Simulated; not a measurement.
**CdTe under changes of volume**

One of the cells (35.334 Å³/atom); the others are scaled copies at fixed shape and fractional positions:

```
CELL_PARAMETERS angstrom
4.63327 0.00000 0.00000
-2.31663 4.01253 0.00000
0.00000 0.00000 7.60243
ATOMIC_POSITIONS crystal
Te 0.66667 0.33333 0.87464
Te 0.33333 0.66667 0.37464
Cd 0.66667 0.33333 0.50036
Cd 0.33333 0.66667 0.00036
```

Measurements of this composition are mostly on another form, of space group No. 216.

| Quantity | Value |
| --- | --- |
| Program | unnamed code |
| Functional | PBE |
| Potentials or basis | all-electron LAPW, scalar-relativistic |
| Cutoff | 245 eV (chosen from the basis error) |
| Basis error allowed | 0.001 eV/atom |
| k mesh | 7 × 7 × 4 |
| Occupations | fermi-dirac, width 0.05 eV |
| Spin | no spin polarisation |

```csv
volume (Å³/atom),energy over the lowest point (meV/atom),pressure (GPa),gap on the mesh (eV),largest force (eV/Å)
33.214,33.26,3.8,0.89,0.009
33.921,18.84,2.8,0.82,0.006
34.628,8.80,1.8,0.76,0.003
35.334,2.64,1.0,0.69,0.000
36.041,0.00,0.2,0.63,0.003
36.748,?,?,?,?
37.454,3.75,-1.0,0.52,0.007
```

What does the run at 36.748 Å³/atom give?

Energy over the lowest point 0.48 meV/atom; pressure -0.4 GPa; gap on the mesh 0.57 eV; largest force 0.005 eV/Å.

Worked out: A Birch-Murnaghan fit of order 3 (a polynomial in V^(-2/3)) to the other rows has its minimum at 36.28 Å³/atom with B0 = V·E''(V) = 35 GPa and B' = 4.6 at fixed shape and positions, which overstates the stiffness. It gives 0.47 meV/atom at 36.748 Å³/atom, against the run's 0.48, and -dE/dV = -0.4 GPa, against -0.4. A straight line through the other rows of the gap, of slope -3.09 eV per unit of ln V (its deformation potential), gives 0.57 eV, against the run's 0.57.

Energies are extrapolated to zero smearing.

Caveats: spin-orbit coupling is left out, which moves the levels of the heavy elements.

Timing: 7 timed runs behind this (PBE single point; inputs of 4 atoms) took 86 to 98 s of wall time each (median 91 s), on 2 threads of Intel Xeon at 2.5 GHz (Skylake/Cascade Lake). Launch command: `dft run input.yaml --threads 2 --pin off --max-ram 6144MiB --backend cpu --events-out ev --progress --plain --runs-dir out`. The hosts were shared with other jobs. The program was a development build.
